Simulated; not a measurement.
# How much does the functional matter for the cell of SrAl2H2?

Start: a database entry of this compound, its volume slightly rescaled.

```
H Al Sr
1.0
     2.25157    3.89983    0.00000
    -2.25157    3.89983    0.00000
     0.00000    0.00000    4.69828
H Al Sr
2 2 1
Direct
  0.33330 0.33340 0.09760
  0.66670 0.66660 0.90240
  0.33330 0.33340 0.45890
  0.66670 0.66660 0.54110
  0.00000 0.00000 0.00000
```

Atoms and cell were relaxed at zero pressure with plane-wave PAW DFT (one set of PAW datasets, made under PBE, for all functionals; 420 eV, r2SCAN 500 eV; 6×6×6 Γ-centred mesh, fermi-dirac occupations of width 0.020 eV; no spin polarisation, no spin-orbit coupling, no dispersion correction), keeping the symmetry (P-3m1, No. 164).

Q: How do the functionals compare?

A: The relaxed conventional cells:

```json
{"functional": "LDA", "a (Å)": "4.464", "c (Å)": "4.452", "volume (Å³/atom)": "15.37", "formation energy (eV/atom)": "-0.409"}
{"functional": "PBEsol", "a (Å)": "4.507", "c (Å)": "4.529", "volume (Å³/atom)": "15.93", "formation energy (eV/atom)": "-0.328"}
{"functional": "PBE", "a (Å)": "4.538", "c (Å)": "4.693", "volume (Å³/atom)": "16.74", "formation energy (eV/atom)": "-0.299"}
{"functional": "r2SCAN", "a (Å)": "4.523", "c (Å)": "4.760", "volume (Å³/atom)": "16.86", "formation energy (eV/atom)": "-0.371"}
```

LDA gives the smallest volume and r2SCAN the largest, 9.7 % more. PBEsol lies 3.7 % and r2SCAN 9.7 % over LDA. The axis c stretches most from LDA to PBE (5.4 %), so it is the softest direction. The formation energies span 0.11 eV an atom, lowest under LDA.

Caveats: each relaxation keeps the start's symmetry, so a distorted cell may lie lower; computed cells are at 0 K with fixed nuclei; formation energies are at zero smearing against the elements' usual phases under the same functional, gases as free molecules, uncorrected.

Run times: 5 timed runs behind this (inputs of 5 atoms) took 14 to 81 s of wall time each (median 21 s), on 2 threads of Arm Neoverse N1. Launch command: `dft run input.yaml --threads 2 --pin off --max-ram 5632MiB --backend cpu --events-out ev --progress --plain --runs-dir out`. The hosts were shared, and the program was a development build.
